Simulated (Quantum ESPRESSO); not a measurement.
# CaF2 (Fluorite) (Fm-3m) in Quantum ESPRESSO: further runs, part 2 of 3

Quantum ESPRESSO 7.5. Earlier steps stand in the parts before.

**3. Dielectric tensor, LDA**

pw.in reads:

```
&CONTROL
  calculation = 'scf'
  prefix = 'pwscf'
  outdir = './tmp'
  pseudo_dir = './pseudo'
  tprnfor = .true.
  tstress = .true.
  disk_io = 'low'
/
&SYSTEM
  ibrav = 0
  nat = 3
  ntyp = 2
  ecutwfc = 84
  nbnd = 19
  occupations = 'smearing'
  smearing = 'fd'
  degauss = 0.00146997
/
&ELECTRONS
  conv_thr = 6d-10
  electron_maxstep = 120
  mixing_beta = 0.5
/
ATOMIC_SPECIES
Ca    40.0780 Ca.upf
F     18.9984 F.upf
CELL_PARAMETERS angstrom
   0.0000000000    2.7310000000    2.7310000000
   2.7310000000    0.0000000000    2.7310000000
   2.7310000000    2.7310000000    0.0000000000
ATOMIC_POSITIONS crystal
Ca     0.0000000000    0.0000000000    0.0000000000
F      0.2500000000    0.2500000000    0.2500000000
F      0.7500000000    0.7500000000    0.7500000000
K_POINTS automatic
6 6 6 1 1 1
```

relax.in reads:

```
&CONTROL
  calculation = 'vc-relax'
  prefix = 'pwscf'
  outdir = './tmp'
  pseudo_dir = './pseudo'
  tprnfor = .true.
  tstress = .true.
  disk_io = 'low'
  nstep = 40
  forc_conv_thr = 0.0001
  etot_conv_thr = 1d-06
/
&SYSTEM
  ibrav = 0
  nat = 3
  ntyp = 2
  ecutwfc = 84
  nbnd = 19
  occupations = 'smearing'
  smearing = 'fd'
  degauss = 0.00146997
/
&ELECTRONS
  conv_thr = 6d-10
  electron_maxstep = 120
  mixing_beta = 0.5
/
&IONS
  ion_dynamics = 'bfgs'
/
&CELL
  cell_dynamics = 'bfgs'
  press = 0
  press_conv_thr = 0.2
/
ATOMIC_SPECIES
Ca    40.0780 Ca.upf
F     18.9984 F.upf
CELL_PARAMETERS angstrom
   0.0000000000    2.7310000000    2.7310000000
   2.7310000000    0.0000000000    2.7310000000
   2.7310000000    2.7310000000    0.0000000000
ATOMIC_POSITIONS crystal
Ca     0.0000000000    0.0000000000    0.0000000000
F      0.2500000000    0.2500000000    0.2500000000
F      0.7500000000    0.7500000000    0.7500000000
K_POINTS automatic
6 6 6 1 1 1
```

scf2.in reads:

```
&CONTROL
  calculation = 'scf'
  prefix = 'pwscf'
  outdir = './tmp'
  pseudo_dir = './pseudo'
  tprnfor = .true.
  tstress = .true.
  disk_io = 'low'
/
&SYSTEM
  ibrav = 0
  nat = 3
  ntyp = 2
  ecutwfc = 84
  nbnd = 19
  occupations = 'fixed'
/
&ELECTRONS
  conv_thr = 1d-13
  electron_maxstep = 120
  mixing_beta = 0.5
  startingpot = 'file'
  startingwfc = 'file'
/
ATOMIC_SPECIES
Ca    40.0780 Ca.upf
F     18.9984 F.upf
CELL_PARAMETERS angstrom
   0.0000000000    2.6602116294    2.6602116294
   2.6602116294    0.0000000000    2.6602116294
   2.6602116294    2.6602116294    0.0000000000
ATOMIC_POSITIONS crystal
Ca     0.0000000000    0.0000000000    0.0000000000
F      0.2500000000    0.2500000000    0.2500000000
F      0.7500000000    0.7500000000    0.7500000000
K_POINTS automatic
6 6 6 1 1 1
```

ph.in reads:

```
dielectric of CaF2
&INPUTPH
  prefix = 'pwscf'
  outdir = './tmp'
  tr2_ph = 1d-16
  fildyn = 'dyn'
  niter_ph = 60
  alpha_mix(1) = 0.7
  epsil = .true.
  trans = .false.
  zeu = .true.
/
0.0000000000 0.0000000000 0.0000000000
```

Potentials or basis: PseudoDojo 0.4.1 SR LDA standard.

Run with:

```sh
$ OMP_NUM_THREADS=1 pw.x -in pw.in > pw.out
$ OMP_NUM_THREADS=1 pw.x -in relax.in > relax.out
$ OMP_NUM_THREADS=1 pw.x -in scf2.in > scf2.out
$ OMP_NUM_THREADS=1 ph.x -in ph.in > ph.out
```

pw.out:

```text
This program is part of the open-source Quantum ESPRESSO suite
     for quantum simulation of materials; please cite
[... 9 lines left out ...]
     --------------------
     sticks:   dense  smooth     PW     G-vecs:    dense   smooth      PW
     Sum        1237    1237    367                28571    28571    4645

     Using Slab Decomposition

     bravais-lattice index     =            0
     lattice parameter (alat)  =       7.2985  a.u.
     unit-cell volume          =     274.9107 (a.u.)^3
     number of atoms/cell      =            3
     number of atomic types    =            2
     number of electrons       =        24.00
     number of Kohn-Sham states=           19
     kinetic-energy cutoff     =      84.0000  Ry
     charge density cutoff     =     336.0000  Ry
     scf convergence threshold =      6.0E-10
     mixing beta               =       0.5000
     number of iterations used =            8  plain     mixing
     Exchange-correlation= SLA  PW   NOGX NOGC
                           (   1   4   0   0   0   0   0)

     celldm(1)=   7.298533  celldm(2)=   0.000000  celldm(3)=   0.000000
     celldm(4)=   0.000000  celldm(5)=   0.000000  celldm(6)=   0.000000

     crystal axes: (cart. coord. in units of alat)
               a(1) = (   0.000000   0.707107   0.707107 )
               a(2) = (   0.707107   0.000000   0.707107 )
               a(3) = (   0.707107   0.707107   0.000000 )

     reciprocal axes: (cart. coord. in units 2 pi/alat)
               b(1) = ( -0.707107  0.707107  0.707107 )
               b(2) = (  0.707107 -0.707107  0.707107 )
[... 80 lines left out ...]
     ethr =  1.00E-02,  avg # of iterations =  7.5

     total energy              =    -176.11408186 Ry
     estimated scf accuracy    <       0.28674498 Ry
[... 50 lines left out ...]
     iteration #  9     ecut=    84.00 Ry     beta= 0.50
     Davidson diagonalization with overlap
     ethr =  1.63E-11,  avg # of iterations =  2.0

     End of self-consistent calculation

          k = 0.0589 0.0589 0.0589 (  3593 PWs)   bands (ev):

   -32.5372 -16.5320 -15.7100 -13.7227 -13.7227 -13.6842   0.8473   0.8473
     0.8749   2.6200   2.6752   2.6752  10.1012  12.0474  12.0474  14.1008
    14.1551  14.1551  19.1466
[... 87 lines left out ...]
   -32.4922 -16.8665 -16.0504 -13.8278 -13.7932 -13.0110   0.2561   1.2689
     1.2986   2.5709   2.5953   2.9135  10.9240  12.4821  12.9472  13.6942
    13.8214  15.7422  17.9482

          k =-0.5303 0.1768-0.0589 (  3566 PWs)   bands (ev):

   -32.4974 -16.7583 -16.1366 -13.8105 -13.6650 -13.1616   0.6373   1.0920
     1.3708   2.4044   2.5717   2.6528  11.1962  12.6853  12.8043  13.2396
    13.8591  14.9443  18.0408

          k =-0.4125 0.0589 0.0589 (  3565 PWs)   bands (ev):
[... 61 lines left out ...]
   -32.4998 -16.6246 -16.2788 -13.7759 -13.6144 -13.2303   0.9832   1.3375
     1.5130   2.0667   2.1369   2.5101  11.6670  12.3522  12.7153  13.3262
    13.8745  14.7364  16.7099

     the Fermi energy is     6.3257 ev

!    total energy              =    -176.20077876 Ry
     estimated scf accuracy    <          3.5E-10 Ry
     smearing contrib. (-TS)   =       0.00000000 Ry
     internal energy E=F+TS    =    -176.20077876 Ry

     The total energy is F=E-TS. E is the sum of the following terms:
     one-electron contribution =     -64.27666545 Ry
     hartree contribution      =      44.43268140 Ry
     xc contribution           =     -36.30481736 Ry
     ewald contribution        =    -120.05197736 Ry

     convergence has been achieved in   9 iterations

     Forces acting on atoms (cartesian axes, Ry/au):

     atom    1 type  1   force =    -0.00000000   -0.00000000    0.00000000
     atom    2 type  2   force =    -0.00000000    0.00000000   -0.00000000
     atom    3 type  2   force =     0.00000000   -0.00000000    0.00000000

     Total force =     0.000000     Total SCF correction =     0.000000

     Computing stress (Cartesian axis) and pressure

          total   stress  (Ry/bohr**3)                   (kbar)     P=      -67.11
  -0.00045621   0.00000000  -0.00000000          -67.11        0.00       -0.00
   0.00000000  -0.00045621  -0.00000000            0.00      -67.11       -0.00
  -0.00000000  -0.00000000  -0.00045621           -0.00       -0.00      -67.11

=------------------------------------------------------------------------------=
   JOB DONE.
=------------------------------------------------------------------------------=
```

relax.out:

```text
This program is part of the open-source Quantum ESPRESSO suite
     for quantum simulation of materials; please cite
[... 9 lines left out ...]
     --------------------
     sticks:   dense  smooth     PW     G-vecs:    dense   smooth      PW
     Sum        1237    1237    367                28571    28571    4645
[... 1882 lines left out ...]
  -0.00000074   0.00000000  -0.00000000           -0.11        0.00       -0.00
   0.00000000  -0.00000074   0.00000000            0.00       -0.11        0.00
  -0.00000000   0.00000000  -0.00000074           -0.00        0.00       -0.11

=------------------------------------------------------------------------------=
   JOB DONE.
=------------------------------------------------------------------------------=
```

It took 3.6 min on 1 thread of Intel Xeon 6975P-C (Granite Rapids), shared host; peak memory 0.08 GiB.

Results:

* Free energy: -2397.4031 eV
* Relaxed volume: 12.55 Å³/atom
* Relaxed cell: a = 3.762 Å, b = 3.762 Å, c = 3.762 Å, α = 60.00°, β = 60.00°, γ = 60.00°
* Space group after relaxing (to 0.05 Å): Fm-3m (No. 225)
* Pressure after relaxing: 0.0 GPa
* Electronic dielectric tensor (diagonal): 2.36
* Born charges (mean of the diagonal): Ca +2.38; F -1.19 e

The path:
```csv
step,energy change (eV),largest force (eV/Å),pressure (GPa),volume (Å³)
1,0.0000,0.0000,-6.71,40.74
2,-0.0468,0.0000,-4.08,39.36
3,-0.0689,0.0000,0.69,37.40
4,-0.0694,0.0000,-0.05,37.67
5,-0.0694,0.0000,0.00,37.65
```

Final structure:
```
Ca F
1.0
     0.00000    2.66021    2.66021
     2.66021    0.00000    2.66021
     2.66021    2.66021    0.00000
Ca F
1 2
Cartesian
  0.0000 0.0000 0.0000
  1.3301 1.3301 1.3301
  3.9903 3.9903 3.9903
```

Levels at points of the mesh, in eV from the valence-band top:
| k point | band 10 | band 11 | band 12 | band 13 | band 14 | band 15 |
| --- | --- | --- | --- | --- | --- | --- |
| (0.08, 0.08, 0.08) | -0.31 | -0.25 | -0.25 | 7.68 | 9.43 | 9.43 |

Electronic dielectric tensor:
```
2.36 0.00 0.00
0.00 2.36 0.00
0.00 0.00 2.36
```

Born effective charge tensors (e):
atom 1, Ca
```
2.38 0.00 0.00
0.00 2.38 0.00
0.00 0.00 2.38
```
atom 2, F
```
-1.19  0.00  0.00
 0.00 -1.19  0.00
 0.00  0.00 -1.19
```
atom 3, F
```
-1.19  0.00  0.00
 0.00 -1.19  0.00
 0.00  0.00 -1.19
```

**4. Dielectric tensor, PBE**

pw.in is that of step 3.

scf2.in: that of step 3 with these lines changed.

```diff
@@ -28,5 +28,5 @@
 CELL_PARAMETERS angstrom
-   0.0000000000    2.6602116294    2.6602116294
-   2.6602116294    0.0000000000    2.6602116294
-   2.6602116294    2.6602116294    0.0000000000
+   0.0000000000    2.7310000000    2.7310000000
+   2.7310000000    0.0000000000    2.7310000000
+   2.7310000000    2.7310000000    0.0000000000
 ATOMIC_POSITIONS crystal
```

ph.in is that of step 3.

Potentials or basis: PseudoDojo 0.4.1 SR PBE standard.

Run with:

```sh
$ OMP_NUM_THREADS=1 pw.x -in pw.in > pw.out
$ OMP_NUM_THREADS=1 pw.x -in scf2.in > scf2.out
$ OMP_NUM_THREADS=1 ph.x -in ph.in > ph.out
```

pw.out:

```text
This program is part of the open-source Quantum ESPRESSO suite
     for quantum simulation of materials; please cite
         "P. Giannozzi et al., J. Phys.:Condens. Matter 21 395502 (2009);
         "P. Giannozzi et al., J. Phys.:Condens. Matter 29 465901 (2017);
         "P. Giannozzi et al., J. Chem. Phys. 152 154105 (2020);
     in publications or presentations arising from this work. More details at

     Message from routine setup:
     using ibrav=0 with symmetry is DISCOURAGED, use correct ibrav instead

     G-vector sticks info
     --------------------
     sticks:   dense  smooth     PW     G-vecs:    dense   smooth      PW
     Sum        1237    1237    367                28571    28571    4645

     Using Slab Decomposition

     bravais-lattice index     =            0
     lattice parameter (alat)  =       7.2985  a.u.
     unit-cell volume          =     274.9107 (a.u.)^3
     number of atoms/cell      =            3
     number of atomic types    =            2
     number of electrons       =        24.00
     number of Kohn-Sham states=           19
[... 260 lines left out ...]

          k =-0.4125 0.0589 0.0589 (  3565 PWs)   bands (ev):
[... 61 lines left out ...]
   -32.5993 -16.5425 -16.2299 -13.6179 -13.4743 -13.1265   1.4731   1.8191
     1.9856   2.5183   2.5893   2.9511  12.3068  12.8929  13.2351  13.8553
    14.3351  15.4307  17.4747

     the Fermi energy is     6.9678 ev

!    total energy              =    -176.57105280 Ry
     estimated scf accuracy    <          1.6E-10 Ry
     smearing contrib. (-TS)   =       0.00000000 Ry
     internal energy E=F+TS    =    -176.57105280 Ry

     The total energy is F=E-TS. E is the sum of the following terms:
     one-electron contribution =     -64.35554213 Ry
     hartree contribution      =      44.91587659 Ry
     xc contribution           =     -37.07940990 Ry
     ewald contribution        =    -120.05197736 Ry

     convergence has been achieved in   9 iterations

     Forces acting on atoms (cartesian axes, Ry/au):

     atom    1 type  1   force =    -0.00000000   -0.00000000    0.00000000
     atom    2 type  2   force =    -0.00000000   -0.00000000    0.00000000
     atom    3 type  2   force =    -0.00000000    0.00000000    0.00000000

     Total force =     0.000000     Total SCF correction =     0.000000

     Computing stress (Cartesian axis) and pressure

          total   stress  (Ry/bohr**3)                   (kbar)     P=       18.77
   0.00012762   0.00000000   0.00000000           18.77        0.00        0.00
   0.00000000   0.00012762   0.00000000            0.00       18.77        0.00
   0.00000000   0.00000000   0.00012762            0.00        0.00       18.77

=------------------------------------------------------------------------------=
   JOB DONE.
=------------------------------------------------------------------------------=
```

scf2.out:

```text
This program is part of the open-source Quantum ESPRESSO suite
     for quantum simulation of materials; please cite
         "P. Giannozzi et al., J. Phys.:Condens. Matter 21 395502 (2009);
         "P. Giannozzi et al., J. Phys.:Condens. Matter 29 465901 (2017);
         "P. Giannozzi et al., J. Chem. Phys. 152 154105 (2020);
[... 341 lines left out ...]
  -0.00000000   0.00012740  -0.00000000           -0.00       18.74       -0.00
  -0.00000000  -0.00000000   0.00012740           -0.00       -0.00       18.74

=------------------------------------------------------------------------------=
   JOB DONE.
=------------------------------------------------------------------------------=
```

ph.out:

```text
This program is part of the open-source Quantum ESPRESSO suite
     for quantum simulation of materials; please cite
         "P. Giannozzi et al., J. Phys.:Condens. Matter 21 395502 (2009);
         "P. Giannozzi et al., J. Phys.:Condens. Matter 29 465901 (2017);
         "P. Giannozzi et al., J. Chem. Phys. 152 154105 (2020);
     in publications or presentations arising from this work. More details at

     IMPORTANT: XC functional enforced from input :
[... 194 lines left out ...]
      E*z (       -0.00000       -0.00000       -1.18483 )

     INITIALIZATION:

     DIELECTRIC CONSTANT AND EFFECTIVE CHARGES:

      Additional routines

=------------------------------------------------------------------------------=
   JOB DONE.
=------------------------------------------------------------------------------=
```

Wall time 8.7 min (1 thread of Intel Xeon Platinum 8259CL at 2.50GHz (Skylake/Cascade Lake), shared host); peak memory 0.09 GiB.

Results:

```yaml
Free_energy: -2402.3716 eV
Pressure: 1.9 GPa
Electronic_dielectric_tensor_diagonal: 2.27
Born_charges_mean_of_the_diagonal: Ca +2.37; F -1.18 e
```

Electronic dielectric tensor:
```
2.27 0.00 0.00
0.00 2.27 0.00
0.00 0.00 2.27
```

Born effective charge tensors (e):
atom 1, Ca
```
2.37 0.00 0.00
0.00 2.37 0.00
0.00 0.00 2.37
```
atom 2, F
```
-1.18  0.00  0.00
 0.00 -1.18  0.00
 0.00  0.00 -1.18
```
atom 3, F
```
-1.18  0.00  0.00
 0.00 -1.18  0.00
 0.00  0.00 -1.18
```

(Continued in part 3 of 3.)
